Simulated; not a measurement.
# How far is PAW off for LaAs?

```
CELL_PARAMETERS angstrom
0.00000 3.06250 3.06250
3.06250 0.00000 3.06250
3.06250 3.06250 0.00000
ATOMIC_POSITIONS crystal
La 0.00000 0.00000 0.00000
As 0.50000 0.50000 0.50000
```

Atoms are numbered in the order listed.

Conventional cell: a = 6.125 Å, b = 6.125 Å, c = 6.125 Å, α = 90.00°, β = 90.00°, γ = 90.00°. La (atom 1) has 6 As at 3.06 Å as nearest neighbours. As (atom 2) is surrounded by 6 La at 3.06 Å.

The cell is COD entry 9008656, as deposited and not checked against the literature; nothing was relaxed.

Spin–orbit coupling is left out, though it moves levels of the heavy atoms by tenths of an eV or more.

All numbers are computed: DFT, PBE, PAW with the program's default frozen-core files, scalar-relativistic; DFT, PBE, all-electron PAW with datasets made for the crystal, scalar-relativistic; DFT, PBE, all-electron LAPW, scalar-relativistic.

For PAW: a Γ-centred 12×12×12 k mesh, Fermi–Dirac smearing of 0.05 eV, cutoff 420 eV, no spin polarisation. The crystal-made all-electron datasets (AE datasets) take a cutoff of 300 eV at this cell. LAPW targets a basis error of 1 meV/atom. The runs share mesh, smearing and spin set-up. Plane-wave (PAW) pressures include the program's estimate of the Pulay term.

Stress and pressure are positive in compression.

Levels count from the Fermi level.

```csv
quantity,PAW,AE datasets,LAPW
pressure (GPa),2.35,2.38,2.38
highest filled level at Γ (eV),-9.915,-9.916,-9.916
lowest empty level at Γ (eV),0.090,0.091,0.091
highest filled level at W (eV),-1.149,-1.150,-1.150
lowest empty level at W (eV),2.055,2.062,2.063
```

Time and hardware: 3 timed runs behind this (inputs of 2 atoms) took 9.5 to 13 s of wall time each, on one thread (processor not recorded). The program was a development build.
